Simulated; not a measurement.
## MgIn15O24: frames of a relaxation, Mg_In, charge +0, atoms relaxed at the host's cell

All numbers are calculated (PBEsol, collinear spin, no spin-orbit coupling; PAW set soft_2, 420 eV, k-mesh 2×2×2 shifted by half a step), not measured.

Positions in Å and forces in eV/Å; free energies count from the last frame.

```
40
Lattice="-5.512 -3.183 4.846 5.512 -3.183 4.846 0.000 6.365 4.846" Properties=species:S:1:pos:R:3:forces:R:3 pbc="T T T" step=1 dE=0.124eV
Mg    0.000    0.000    9.341    0.000    0.000    0.214
In    0.000    3.183    4.495   -0.002   -0.013   -0.027
In    2.756   -1.591    4.495   -0.011    0.009   -0.027
In   -2.756   -1.591    4.495    0.013    0.005   -0.027
In    0.000    0.000   12.465    0.000    0.000   -0.620
In    0.000    3.183    7.619   -0.127   -0.319    0.193
In    2.756   -1.591    7.619   -0.213    0.270    0.193
In   -2.756   -1.591    7.619    0.340    0.049    0.193
In    0.000    0.000    5.196    0.000    0.000    0.111
In    0.000   -3.183   10.042   -0.023    0.536   -0.118
In   -2.756    1.591   10.042    0.476   -0.248   -0.118
In    2.756    1.591   10.042   -0.453   -0.288   -0.118
In    0.000    0.000    2.072    0.000    0.000    0.035
In    0.000   -3.183    6.918   -0.007   -0.042    0.080
In   -2.756    1.591    6.918   -0.033    0.028    0.080
In    2.756    1.591    6.918    0.040    0.015    0.080
O    -1.941   -0.179    6.057    0.000   -0.020   -0.088
O     3.572   -0.179    6.057    0.011   -0.085   -0.049
O     0.815    4.595    6.057   -0.035    0.033    0.000
O     0.815    1.412   10.903   -0.099    0.032   -0.055
O     0.815    1.770    6.057   -0.017    0.010   -0.088
O     0.815   -1.412   10.903    0.077    0.070   -0.055
O    -1.941   -3.004    6.057   -0.079    0.033   -0.049
O     3.572   -3.004    6.057    0.046    0.014    0.000
O     1.125   -1.591    6.057    0.017    0.010   -0.088
O    -4.387   -1.591    6.057   -0.011   -0.047    0.000
O    -1.631    0.000   10.903    0.022   -0.102   -0.055
O    -1.631    3.183    6.057    0.068    0.052   -0.049
O     1.941    0.179    8.480   -0.277    0.010    0.057
O    -3.572    0.179    8.480   -0.119   -0.036    0.026
O    -0.815   -4.595    8.480   -0.017   -0.097    0.070
O    -0.815   -1.412    3.634    0.007    0.070   -0.005
O    -1.125    1.591    8.480    0.130   -0.245    0.057
O     4.387    1.591    8.480    0.093    0.033    0.070
O     1.631    0.000    3.634   -0.064   -0.029   -0.005
O     1.631   -3.183    8.480    0.091   -0.085    0.026
O    -0.815   -1.770    8.480    0.147    0.235    0.057
O    -0.815    1.412    3.634    0.057   -0.041   -0.005
O     1.941    3.004    8.480    0.028    0.121    0.026
O    -3.572    3.004    8.480   -0.075    0.063    0.070
```

```
40
Lattice="-5.512 -3.183 4.846 5.512 -3.183 4.846 0.000 6.365 4.846" Properties=species:S:1:pos:R:3:forces:R:3 pbc="T T T" step=2 dE=0.017eV
Mg    0.000    0.000    9.375    0.000    0.000    0.003
In   -0.006    3.184    4.493    0.030    0.090    0.044
In    2.761   -1.587    4.493    0.063   -0.071    0.044
In   -2.754   -1.597    4.493   -0.093   -0.019    0.044
In    0.000    0.000   12.422    0.000    0.000   -0.156
In   -0.011    3.157    7.629    0.032   -0.026    0.052
In    2.739   -1.569    7.629   -0.038   -0.015    0.052
In   -2.729   -1.588    7.629    0.006    0.040    0.052
In    0.000    0.000    5.195    0.000    0.000    0.045
In    0.010   -3.143   10.034    0.025    0.097    0.008
In   -2.727    1.563   10.034    0.072   -0.071    0.008
In    2.717    1.580   10.034   -0.097   -0.027    0.008
In    0.000    0.000    2.066    0.000    0.000   -0.113
In   -0.008   -3.171    6.932    0.059   -0.021    0.020
In   -2.742    1.592    6.932   -0.048   -0.041    0.020
In    2.750    1.579    6.932   -0.011    0.062    0.020
O    -1.942   -0.177    6.048    0.024   -0.034   -0.018
O     3.581   -0.180    6.054   -0.020   -0.003    0.011
O     0.830    4.586    6.063   -0.021    0.032    0.001
O     0.785    1.437   10.894   -0.078   -0.123   -0.067
O     0.817    1.770    6.048   -0.042   -0.004   -0.018
O     0.852   -1.398   10.894   -0.067    0.129   -0.067
O    -1.947   -3.012    6.054    0.008    0.019    0.011
O     3.556   -3.012    6.063    0.038    0.002    0.001
O     1.125   -1.593    6.048    0.018    0.038   -0.018
O    -4.387   -1.574    6.063   -0.017   -0.035    0.001
O    -1.637   -0.039   10.894    0.146   -0.007   -0.067
O    -1.635    3.192    6.054    0.012   -0.016    0.011
O     1.898    0.185    8.480   -0.059    0.049    0.025
O    -3.580    0.170    8.479    0.009    0.008   -0.004
O    -0.802   -4.606    8.492   -0.071    0.051   -0.019
O    -0.812   -1.416    3.630   -0.003   -0.010    0.022
O    -1.109    1.551    8.480   -0.013   -0.076    0.025
O     4.390    1.609    8.492   -0.009   -0.087   -0.019
O     1.632    0.005    3.630    0.011    0.002    0.022
O     1.643   -3.186    8.479   -0.011    0.004   -0.004
O    -0.789   -1.736    8.480    0.072    0.027    0.025
O    -0.820    1.411    3.630   -0.007    0.008    0.022
O     1.937    3.016    8.479    0.002   -0.012   -0.004
O    -3.588    2.997    8.492    0.080    0.036   -0.019
```

```
40
Lattice="-5.512 -3.183 4.846 5.512 -3.183 4.846 0.000 6.365 4.846" Properties=species:S:1:pos:R:3:forces:R:3 pbc="T T T" step=4 dE=0.000eV
Mg    0.000    0.000    9.358    0.000    0.000    0.016
In   -0.005    3.196    4.505   -0.002    0.002    0.003
In    2.770   -1.594    4.505    0.003    0.001    0.003
In   -2.765   -1.602    4.505    0.000   -0.003    0.003
In    0.000    0.000   12.401    0.000    0.000    0.002
In   -0.013    3.155    7.643    0.002   -0.002    0.002
In    2.739   -1.566    7.643   -0.002    0.000    0.002
In   -2.726   -1.589    7.643    0.001    0.002    0.002
In    0.000    0.000    5.200    0.000    0.000   -0.002
In    0.010   -3.128   10.035   -0.002    0.000   -0.001
In   -2.714    1.556   10.035    0.001    0.001   -0.001
In    2.705    1.572   10.035    0.001   -0.001   -0.001
In    0.000    0.000    2.064    0.000    0.000   -0.003
In   -0.001   -3.172    6.931   -0.003    0.002    0.003
In   -2.746    1.587    6.931    0.003    0.001    0.003
In    2.747    1.585    6.931   -0.001   -0.003    0.003
O    -1.942   -0.186    6.053   -0.002    0.000    0.001
O     3.584   -0.179    6.060    0.001   -0.001   -0.001
O     0.837    4.590    6.067    0.000    0.000   -0.002
O     0.762    1.433   10.870   -0.004   -0.008   -0.003
O     0.810    1.774    6.053    0.001    0.002    0.001
O     0.860   -1.376   10.870   -0.005    0.008   -0.003
O    -1.947   -3.014    6.060   -0.002   -0.001   -0.001
O     3.556   -3.020    6.067    0.000    0.000   -0.002
O     1.132   -1.589    6.053    0.001   -0.002    0.001
O    -4.394   -1.570    6.067    0.000    0.000   -0.002
O    -1.622   -0.056   10.870    0.009    0.001   -0.003
O    -1.636    3.193    6.060    0.000    0.002   -0.001
O     1.888    0.195    8.475    0.006   -0.003    0.001
O    -3.583    0.173    8.479    0.007   -0.004   -0.004
O    -0.807   -4.603    8.482    0.001    0.000   -0.003
O    -0.815   -1.418    3.639    0.000    0.001    0.000
O    -1.113    1.538    8.475   -0.001    0.007    0.001
O     4.390    1.603    8.482   -0.001    0.001   -0.003
O     1.636    0.003    3.639   -0.001    0.000    0.000
O     1.642   -3.189    8.479    0.000    0.008   -0.004
O    -0.775   -1.733    8.475   -0.005   -0.004    0.001
O    -0.821    1.415    3.639    0.000   -0.001    0.000
O     1.941    3.017    8.479   -0.007   -0.004   -0.004
O    -3.583    3.000    8.482    0.000   -0.001   -0.003
```

Caveats: a carrier lies in a band of the host or at its edge, so the energy may hold band filling.

Time and hardware: 5 timed runs behind this took 2.5 s to 2.6 min of wall time each (median 11 s), on 8 threads of Arm Neoverse V1. For example: PBEsol single point (40 atoms), 2.5 s; PBEsol cell relaxation (10 atoms), 11 s; PBEsol relaxation (40 atoms), 85 s; PBEsol phonon run, 2.6 min. Launch command: `dft run input.yaml --threads 8 --pin off --max-ram 16384MiB --backend cpu --events-out ev --progress --plain --runs-dir out`. Each time covers all that its run computed. The machines were shared, so the times are rough. The program was a development build.
